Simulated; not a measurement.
CaF2 polymorphs, one row open

Method: DFT PBE, scalar-relativistic, plane waves, PAW. All cells share a 420 eV cutoff and Γ-centred k meshes spaced about 0.3 Å⁻¹ or finer (0.25 for metals, 2π included). No spin polarisation.

All energies are static (0 K, no zero-point motion). Rows are sorted by volume; energies count from the lowest form computed. Coordination counts F atoms around Ca (those within 1.25 times the shortest such distance or 1.15 times the sum of covalent radii; a plus sign parts nearer from farther groups).

| row | form | source | atoms | coordination | V (Å³/atom) | gap on mesh (eV) | ΔE (meV/atom) |
| --- | --- | --- | --- | --- | --- | --- | --- |
| 1 | P4/nmm | invented | 6 | Ca 5+4 | 13.4 | 6.85 | ? |
| 2 | fluorite type, Fm-3m | invented | 3 | Ca 8 | 13.9 | 7.14 | 0 |
| 3 | rutile type, P4_2/mnm | invented | 6 | Ca 6 | 16.4 | 6.77 | 36 |
| 4 | cadmium iodide type, P-3m1 | invented | 3 | Ca 6 | 19.1 | 6.59 | 133 |
| 5 | R-3m | invented | 3 | Ca 6 | 22.0 | 6.55 | 135 |

The cell of row 1:

```xyz
6
Lattice="3.7065 0.0000 0.0000 0.0000 3.7065 0.0000 0.0000 0.0000 5.8447" Properties=species:S:1:pos:R:3 pbc="T T T"
Ca    0.0000    1.8533    4.4692
Ca    1.8533    0.0000    1.3755
F     0.0000    0.0000    0.0000
F     1.8533    1.8533    0.0000
F     0.0000    1.8533    2.2107
F     1.8533    0.0000    3.6340
```

Task: Estimate the missing energy, and say where the row ranks.

Result: 105 meV/atom, which puts it above row 3 and below row 4. Counting F atoms around Ca, row 1 has Ca 5+4 and the lowest form (row 2) has Ca 8.

The Fm-3m cell has the structure into which a cell as deposited in COD relaxes.

Weakly bound directions are ill-defined at this level, which has no dispersion term (P-3m1, R-3m), and this can change margins and order among such cells. Kohn–Sham gaps at this level usually fall short of measured ones. Cells relaxed within their symmetry can be saddle points. Some candidate types were left out of the draw beforehand, so a known form may be missing.

Wall times, where recorded: PBE cell relaxation (12 runs, 3 to 6 atoms), 3.8 to 33 s each on one thread; PBE phonon run, 35 s on 3 threads. They ran on Intel Xeon at 2.7 GHz. Launch command of the longest: `dft run input.yaml --threads 3 --pin off --max-ram 7680MiB --backend cpu --events-out ev --progress --plain --runs-dir out`. Each time covers all that its run computed. The hosts were shared, so the times are rough. The program was a development build.
